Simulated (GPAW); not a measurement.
# MnAu (Pm-3m) in GPAW: a series of runs, part 2 of 2

GPAW 26.7.0.

## 3. Relaxation of cell and atoms, PBEsol, collinear spin, ferromagnetic start, target pressure 2 GPa, at which the enthalpy is minimised

File run.py:

```python
from ase import Atoms
from ase.filters import FrechetCellFilter
from ase.io import write
from ase.optimize import BFGS
from ase.units import GPa
from gpaw import GPAW, PW, setup_paths

setup_paths.insert(0, '.')

atoms = Atoms(['Au', 'Mn'],
              cell=[[3.20775807, 0.0, 0.0],
                    [0.0, 3.20775807, 0.0],
                    [0.0, 0.0, 3.20775807]],
              scaled_positions=[[0.0, 0.0, 0.0],
                                [0.5, 0.5, 0.5]],
              pbc=True)
atoms.set_initial_magnetic_moments([0.0, 4.0])

calc = GPAW(mode=PW(600),
            xc='PBEsol',
            kpts={'size': (8, 8, 8), 'gamma': True},
            occupations={'name': 'fermi-dirac', 'width': 0.05},
            nbands=26,
            convergence={'density': 1e-05, 'forces': 0.0001},
            maxiter=150,
            txt='gpaw.txt')
atoms.calc = calc
opt = BFGS(FrechetCellFilter(atoms, scalar_pressure=2 * GPa), trajectory='relax.traj', logfile='-')
done = opt.run(fmax=0.02, steps=60)
calc.write('gs.gpw')
write('result.traj', atoms)
print('Converged:', done)
print('Cell:', atoms.cell.cellpar().round(4))
print('Volume:', round(atoms.get_volume(), 4))
print(atoms.get_scaled_positions().round(5))
```

Potentials or basis: PAW data sets generated in the run's folder for this functional, pw.

Run with:

```console
$ gpaw-setup -f PBEsol Au Mn
$ OMP_NUM_THREADS=1 python run.py
```

gpaw.txt:

```text
__  _  _
 | _ |_)|_||  |
 |__||  | ||/\| - 26.7.0

Input parameters:
  mode=PW(ecut=600.0),
  convergence={'density': 1e-05, 'forces': 0.0001},
  kpts=MonkhorstPack(size=(8, 8, 8), gamma=True),
  maxiter=150,
  nbands=26,
  occupations=Occupations(name='fermi-dirac', width=0.05),
  xc=XC(name='PBEsol')

Diagonalizing LCAO Hamiltonian
Converting LCAO to pw mode
   .-------.
  /|       |
 * |       |
 | |  Mn   |
 | .-------.
 |/       /
 Au------*

Atoms  # Å, Bohr magnetons
|   | symbol |        x |        y |        z |    initial magnetic moments |
|---|--------|----------|----------|----------|-----------------------------|
| 0 |     Au | 0.000000 | 0.000000 | 0.000000 | ( 0.0000,  0.0000,  0.0000) |
| 1 |     Mn | 1.603879 | 1.603879 | 1.603879 | ( 0.0000,  0.0000,  4.0000) |

Unit cell  # Å
| periodic |        x |        y |        z |  lengths |    angles |
|----------|----------|----------|----------|----------|-----------|
|      yes | 3.207758 | 0.000000 | 0.000000 | 3.207758 | 90.000000 |
|      yes | 0.000000 | 3.207758 | 0.000000 | 3.207758 | 90.000000 |
|      yes | 0.000000 | 0.000000 | 3.207758 | 3.207758 | 90.000000 |

Number of symmetries: 48
Symmetry operations  # r_c * U_cc + t_c -> r_c
|    | kind |            matrix            |
|----|------|------------------------------|
|  0 |  E   |  1, 0, 0,  0, 1, 0,  0, 0, 1 |
|  1 |  σ   |  1, 0, 0,  0, 1, 0,  0, 0,-1 |
|  2 |  σ   |  1, 0, 0,  0, 0, 1,  0, 1, 0 |
|  3 |  C4  |  1, 0, 0,  0, 0, 1,  0,-1, 0 |
|  4 |  C4  |  1, 0, 0,  0, 0,-1,  0, 1, 0 |
|  5 |  σ   |  1, 0, 0,  0, 0,-1,  0,-1, 0 |
|  6 |  σ   |  1, 0, 0,  0,-1, 0,  0, 0, 1 |
|  7 |  C2  |  1, 0, 0,  0,-1, 0,  0, 0,-1 |
|  8 |  σ   |  0, 1, 0,  1, 0, 0,  0, 0, 1 |
[... 250 lines left out ...]
Forces  # eV/Ang
|        x |        y |        z |
|----------|----------|----------|
|  0.00000 |  0.00000 |  0.00000 |  # Au   0
| -0.00000 | -0.00000 | -0.00000 |  # Mn   1

Interpolating wave functions to new cell
   .-------.
  /|       |
 * |       |
 | |  Mn   |
 | .-------.
 |/       /
 Au------*

Atoms  # Å, Bohr magnetons
|   | symbol |        x |        y |        z |    initial magnetic moments |
|---|--------|----------|----------|----------|-----------------------------|
| 0 |     Au | 0.000000 | 0.000000 | 0.000000 | ( 0.0000,  0.0000,  0.0597) |
| 1 |     Mn | 1.595456 | 1.595456 | 1.595456 | ( 0.0000,  0.0000,  3.7496) |

Unit cell  # Å
| periodic |        x |        y |        z |  lengths |    angles |
|----------|----------|----------|----------|----------|-----------|
|      yes | 3.190912 | 0.000000 | 0.000000 | 3.190912 | 90.000000 |
|      yes | 0.000000 | 3.190912 | 0.000000 | 3.190912 | 90.000000 |
|      yes | 0.000000 | 0.000000 | 3.190912 | 3.190912 | 90.000000 |

Number of symmetries: 48
Symmetry operations  # r_c * U_cc + t_c -> r_c
|    | kind |            matrix            |
|----|------|------------------------------|
|  0 |  E   |  1, 0, 0,  0, 1, 0,  0, 0, 1 |
|  1 |  σ   |  1, 0, 0,  0, 1, 0,  0, 0,-1 |
|  2 |  σ   |  1, 0, 0,  0, 0, 1,  0, 1, 0 |
|  3 |  C4  |  1, 0, 0,  0, 0, 1,  0,-1, 0 |
|  4 |  C4  |  1, 0, 0,  0, 0,-1,  0, 1, 0 |
|  5 |  σ   |  1, 0, 0,  0, 0,-1,  0,-1, 0 |
|  6 |  σ   |  1, 0, 0,  0,-1, 0,  0, 0, 1 |
|  7 |  C2  |  1, 0, 0,  0,-1, 0,  0, 0,-1 |
|  8 |  σ   |  0, 1, 0,  1, 0, 0,  0, 0, 1 |
[... 174 lines left out ...]
SCF iterations
|iter     | |      energy | eigst |  dens |force |  magmom |
|---------|-|-------------|-------|-------|------|---------|
|iter:   1| |  -14.029891 | -2.03 |       |      |  +4.0266|
|iter:   2| |  -14.024628 | -4.40 | -1.89 |      |  +4.0244|
|iter:   3| |  -14.010613 | -3.64 | -1.95 |      |  +4.0065|
|iter:   4| |  -14.011389 | -4.60 | -2.69 |      |  +3.9998|
|iter:   5| |  -14.010621c| -5.23 | -2.65 |      |  +3.9992|
|iter:   6| |  -14.010898c| -4.85 | -2.99 |      |  +3.9896|
|iter:   7| |  -14.010915c| -6.19 | -3.57 |      |  +3.9861|
|iter:   8| |  -14.010916c| -7.31 | -3.95 |      |  +3.9850|
|iter:   9| |  -14.010917c| -8.20c| -4.59 |      |  +3.9846|
|iter:  10| |  -14.010918c| -8.54c| -4.94 |      |  +3.9844|
|iter:  11| |  -14.010918c| -9.42c| -5.85c|      |  +3.9844|
|iter:  12| |  -14.010918c|-10.18c| -6.22c|-24.32c|  +3.9844|

Converged in 12 steps
Energy contributions relative to reference atoms: (reference = -547938.968401)

Energy contributions:
  Kinetic:          -9.388613
  Coulomb:           8.429239
  Zero:              0.330455
  External:          0.000000
  Xc:              -13.377075
  Entropy:          -0.009846
  Spinorbit:         0.000000
  ----------------------------
  Free energy:     -14.015841
  Extrapolated:    -14.010918
[... 35 lines left out ...]
No gap
No difference between direct/indirect transitions

Stress tensor  # eV/Ang^3
|         x |         y |        z |
|-----------|-----------|----------|
|  0.021556 | -0.000000 | 0.000000 |
| -0.000000 |  0.021556 | 0.000000 |
|  0.000000 |  0.000000 | 0.021556 |

Forces  # eV/Ang
|        x |        y |        z |
|----------|----------|----------|
|  0.00000 |  0.00000 |  0.00000 |  # Au   0
| -0.00000 | -0.00000 | -0.00000 |  # Mn   1

Interpolating wave functions to new cell

            Mn

       Au

Atoms  # Å, Bohr magnetons
|   | symbol |        x |        y |         z |    initial magnetic moments |
|---|--------|----------|----------|-----------|-----------------------------|
| 0 |     Au | 0.000000 | 0.000000 | -0.000000 | ( 0.0000,  0.0000,  0.0583) |
| 1 |     Mn | 1.570439 | 1.570439 |  1.570439 | ( 0.0000,  0.0000,  3.7170) |

Unit cell  # Å
| periodic |         x |         y |        z |  lengths |    angles |
|----------|-----------|-----------|----------|----------|-----------|
|      yes |  3.140878 |  0.000000 | 0.000000 | 3.140878 | 90.000000 |
|      yes |  0.000000 |  3.140878 | 0.000000 | 3.140878 | 90.000000 |
|      yes | -0.000000 | -0.000000 | 3.140878 | 3.140878 | 90.000000 |

Number of symmetries: 48
Symmetry operations  # r_c * U_cc + t_c -> r_c
|    | kind |            matrix            |
|----|------|------------------------------|
|  0 |  E   |  1, 0, 0,  0, 1, 0,  0, 0, 1 |
|  1 |  σ   |  1, 0, 0,  0, 1, 0,  0, 0,-1 |
|  2 |  σ   |  1, 0, 0,  0, 0, 1,  0, 1, 0 |
|  3 |  C4  |  1, 0, 0,  0, 0, 1,  0,-1, 0 |
|  4 |  C4  |  1, 0, 0,  0, 0,-1,  0, 1, 0 |
|  5 |  σ   |  1, 0, 0,  0, 0,-1,  0,-1, 0 |
|  6 |  σ   |  1, 0, 0,  0,-1, 0,  0, 0, 1 |
|  7 |  C2  |  1, 0, 0,  0,-1, 0,  0, 0,-1 |
|  8 |  σ   |  0, 1, 0,  1, 0, 0,  0, 0, 1 |
[... 239 lines left out ...]
No gap
No difference between direct/indirect transitions

Stress tensor  # eV/Ang^3
|         x |         y |         z |
|-----------|-----------|-----------|
| -0.017810 |  0.000000 |  0.000000 |
|  0.000000 | -0.017810 |  0.000000 |
|  0.000000 |  0.000000 | -0.017810 |

Forces  # eV/Ang
|        x |        y |        z |
|----------|----------|----------|
|  0.00000 |  0.00000 | -0.00000 |  # Au   0
| -0.00000 | -0.00000 | -0.00000 |  # Mn   1

Interpolating wave functions to new cell

            Mn

       Au

Atoms  # Å, Bohr magnetons
|   | symbol |        x |        y |         z |    initial magnetic moments |
|---|--------|----------|----------|-----------|-----------------------------|
| 0 |     Au | 0.000000 | 0.000000 | -0.000000 | ( 0.0000,  0.0000,  0.0624) |
| 1 |     Mn | 1.573666 | 1.573666 |  1.573666 | ( 0.0000,  0.0000,  3.6269) |

Unit cell  # Å
| periodic |         x |         y |         z |  lengths |    angles |
|----------|-----------|-----------|-----------|----------|-----------|
|      yes |  3.147332 | -0.000000 | -0.000000 | 3.147332 | 90.000000 |
|      yes | -0.000000 |  3.147332 | -0.000000 | 3.147332 | 90.000000 |
|      yes | -0.000000 | -0.000000 |  3.147332 | 3.147332 | 90.000000 |

Number of symmetries: 48
Symmetry operations  # r_c * U_cc + t_c -> r_c
|    | kind |            matrix            |
|----|------|------------------------------|
|  0 |  E   |  1, 0, 0,  0, 1, 0,  0, 0, 1 |
|  1 |  σ   |  1, 0, 0,  0, 1, 0,  0, 0,-1 |
|  2 |  σ   |  1, 0, 0,  0, 0, 1,  0, 1, 0 |
|  3 |  C4  |  1, 0, 0,  0, 0, 1,  0,-1, 0 |
|  4 |  C4  |  1, 0, 0,  0, 0,-1,  0, 1, 0 |
|  5 |  σ   |  1, 0, 0,  0, 0,-1,  0,-1, 0 |
|  6 |  σ   |  1, 0, 0,  0,-1, 0,  0, 0, 1 |
|  7 |  C2  |  1, 0, 0,  0,-1, 0,  0, 0,-1 |
|  8 |  σ   |  0, 1, 0,  1, 0, 0,  0, 0, 1 |
[... 237 lines left out ...]
No gap
No difference between direct/indirect transitions

Stress tensor  # eV/Ang^3
|         x |         y |         z |
|-----------|-----------|-----------|
| -0.012026 | -0.000000 | -0.000000 |
| -0.000000 | -0.012026 | -0.000000 |
| -0.000000 | -0.000000 | -0.012026 |

Forces  # eV/Ang
|       x |       y |       z |
|---------|---------|---------|
| 0.00000 | 0.00000 | 0.00000 |  # Au   0
| 0.00000 | 0.00000 | 0.00000 |  # Mn   1

# Writing to gs.gpw (mode='')
```

What came out:

* Free energy: -14.0230 eV
* Relaxed volume: 15.59 Å³/atom
* Relaxed cell: a = 3.147 Å, b = 3.147 Å, c = 3.147 Å, α = 90.00°, β = 90.00°, γ = 90.00°
* Space group after relaxing (to 0.05 Å): Pm-3m (No. 221)
* Energy change on relaxing (the enthalpy is what falls): -10.9 meV/atom
* Ionic steps: 4
* Pressure after relaxing: 1.9 GPa
* Band gap on the k mesh: none (metal or under the smearing width)
* Net moment: 3.89 μB per cell
* Site moments: Au +0.06; Mn +3.64 μB

The path:
```tsv
step	energy change (eV)	largest force (eV/Å)	pressure (GPa)	volume (Å³)
1	0.0000	0.0000	-5.16	33.01
2	-0.0142	0.0000	-3.45	32.49
3	-0.0191	0.0000	2.85	30.99
4	-0.0219	0.0000	1.93	31.18
```

Final structure:
```cif
data_structure
_symmetry_space_group_name_H-M 'P 1'
_symmetry_Int_Tables_number 1
_cell_length_a 3.1473
_cell_length_b 3.1473
_cell_length_c 3.1473
_cell_angle_alpha 90.000
_cell_angle_beta 90.000
_cell_angle_gamma 90.000
_cell_volume 31.18
loop_
_atom_site_label
_atom_site_type_symbol
_atom_site_fract_x
_atom_site_fract_y
_atom_site_fract_z
_atom_site_occupancy
Au1 Au 0.00000 0.00000 0.00000 1
Mn1 Mn 0.50000 0.50000 0.50000 1
```

Levels at points of the mesh, in eV from the Fermi level:
Spin up:
```
           k point  band 13  band 14  band 15  band 16  band 17  band 18
(0.00, 0.00, 0.00)    -1.32    -1.32    -1.32     6.41     6.41     6.41
(0.50, 0.00, 0.00)    -2.64    -2.23    -2.05    -1.10    12.70    12.70
(0.50, 0.50, 0.00)    -1.12    -1.12    -1.06    -1.06     2.91     5.53
(0.50, 0.50, 0.50)    -1.72    -1.72     3.52     5.83     5.83     5.83
```
Spin down:
```
           k point  band 8  band 9  band 10  band 11  band 12  band 13  band 14  band 15
(0.00, 0.00, 0.00)   -4.17   -4.17    -4.17     0.75     0.75     1.88     1.88     1.88
(0.50, 0.00, 0.00)   -4.75   -4.29    -3.87    -2.13    -0.21     0.46     0.46     1.40
(0.50, 0.50, 0.00)   -5.06   -3.10    -1.56    -0.74    -0.74     1.10     1.94     1.94
(0.50, 0.50, 0.50)   -3.05   -3.05    -1.51    -1.51    -1.51     2.21     2.21     3.48
```

Caveat: with these Cu and Au data sets, volumes or pressures lay over 1.5 % or 2 GPa off other programs in two to four cells of ten; each step starts from the last one's moments, so a moment once lost doesn't come back; the real-space grid changes only in steps as the cell moves. Spin-orbit coupling is left out, which matters for the levels of Au.

## 4. Relaxation of cell and atoms, PBEsol, collinear spin, ferromagnetic start, target pressure 5 GPa, at which the enthalpy is minimised

run.py, as its differences from that of step 3:

```diff
@@ -27,3 +27,3 @@
 atoms.calc = calc
-opt = BFGS(FrechetCellFilter(atoms, scalar_pressure=2 * GPa), trajectory='relax.traj', logfile='-')
+opt = BFGS(FrechetCellFilter(atoms, scalar_pressure=5 * GPa), trajectory='relax.traj', logfile='-')
 done = opt.run(fmax=0.02, steps=60)
```

Run with:

```console
$ gpaw-setup -f PBEsol Au Mn
$ OMP_NUM_THREADS=1 python run.py
```

Results (log left out):

* Free energy: -14.0112 eV
* Relaxed volume: 15.31 Å³/atom
* Relaxed cell: a = 3.128 Å, b = 3.128 Å, c = 3.128 Å, α = 90.00°, β = 90.00°, γ = 90.00°
* Space group after relaxing (to 0.05 Å): Pm-3m (No. 221)
* Energy change on relaxing (the enthalpy is what falls): -5.2 meV/atom
* Ionic steps: 4
* Pressure after relaxing: 4.8 GPa
* Band gap on the k mesh: none (metal or under the smearing width)
* Net moment: 3.87 μB per cell
* Site moments: Au +0.07; Mn +3.61 μB

Step by step:
| step | energy change (eV) | largest force (eV/Å) | pressure (GPa) | volume (Å³) |
| --- | --- | --- | --- | --- |
| 1 | 0.0000 | 0.0000 | -5.16 | 33.01 |
| 2 | -0.0184 | 0.0000 | -2.68 | 32.28 |
| 3 | 0.0013 | 0.0000 | 6.67 | 30.28 |
| 4 | -0.0104 | 0.0000 | 4.79 | 30.61 |

Final structure:
```cif
data_structure
_symmetry_space_group_name_H-M 'P 1'
_symmetry_Int_Tables_number 1
_cell_length_a 3.1283
_cell_length_b 3.1283
_cell_length_c 3.1283
_cell_angle_alpha 90.000
_cell_angle_beta 90.000
_cell_angle_gamma 90.000
_cell_volume 30.61
loop_
_atom_site_label
_atom_site_type_symbol
_atom_site_fract_x
_atom_site_fract_y
_atom_site_fract_z
_atom_site_occupancy
Au1 Au 0.00000 0.00000 0.00000 1
Mn1 Mn 0.50000 0.50000 0.50000 1
```

Levels at points of the mesh, in eV from the Fermi level:
Spin up:
```
           k point  band 11  band 12  band 13  band 14  band 15  band 16  band 17  band 18  band 19  band 20
(0.00, 0.00, 0.00)    -2.30    -2.30    -1.26    -1.26    -1.26     6.50     6.50     6.50    12.73    14.06
(0.50, 0.00, 0.00)    -3.44    -2.63    -2.63    -2.22    -2.02    -1.04    12.89    12.89    13.03    13.70
(0.50, 0.50, 0.00)    -2.15    -1.70    -1.14    -1.14    -1.00    -1.00     3.04     5.71    13.52    13.52
(0.50, 0.50, 0.50)    -3.11    -3.11    -1.67    -1.67     3.64     5.93     5.93     5.93     6.20     7.39
```
Spin down:
```tsv
k point	band 7	band 8	band 9	band 10	band 11	band 12	band 13	band 14	band 15	band 16
(0.00, 0.00, 0.00)	-6.49	-4.21	-4.21	-4.21	0.74	0.74	1.90	1.90	1.90	6.99
(0.50, 0.00, 0.00)	-4.82	-4.82	-4.36	-3.90	-2.12	-0.26	0.44	0.44	1.40	2.47
(0.50, 0.50, 0.00)	-5.14	-5.14	-3.11	-1.56	-0.76	-0.76	1.11	1.98	1.98	2.19
(0.50, 0.50, 0.50)	-6.12	-3.05	-3.05	-1.57	-1.57	-1.57	2.23	2.23	3.61	7.38
```

Caveat: with these Cu and Au data sets, volumes or pressures lay over 1.5 % or 2 GPa off other programs in two to four cells of ten; each step starts from the last one's moments, so a moment once lost doesn't come back; the real-space grid changes only in steps as the cell moves.

## 5. Summary

| cell | target pressure | gap on the mesh (eV) | pressure (GPa) | moment (μB) |
| --- | --- | --- | --- | --- |
| relaxed | - | none | 0.0 | 3.92 |
| relaxed to 2 GPa | 2 GPa | none | 1.9 | 3.89 |
| relaxed to 5 GPa | 5 GPa | none | 4.8 | 3.87 |

Alike in all rows: task relaxation of cell and atoms; level PBEsol; potentials or basis PAW data sets generated in the run's folder for this functional, pw; spin collinear, ferromagnetic start; k mesh 8 × 8 × 8; cutoff (eV) 600; smearing fermi-dirac 0.05 eV.

Caveats: with these Cu and Au data sets, volumes or pressures lay over 1.5 % or 2 GPa off other programs in two to four cells of ten; each step starts from the last one's moments, so a moment once lost doesn't come back; the real-space grid changes only in steps as the cell moves.

Absolute energies hang on the potentials; compare differences alone.
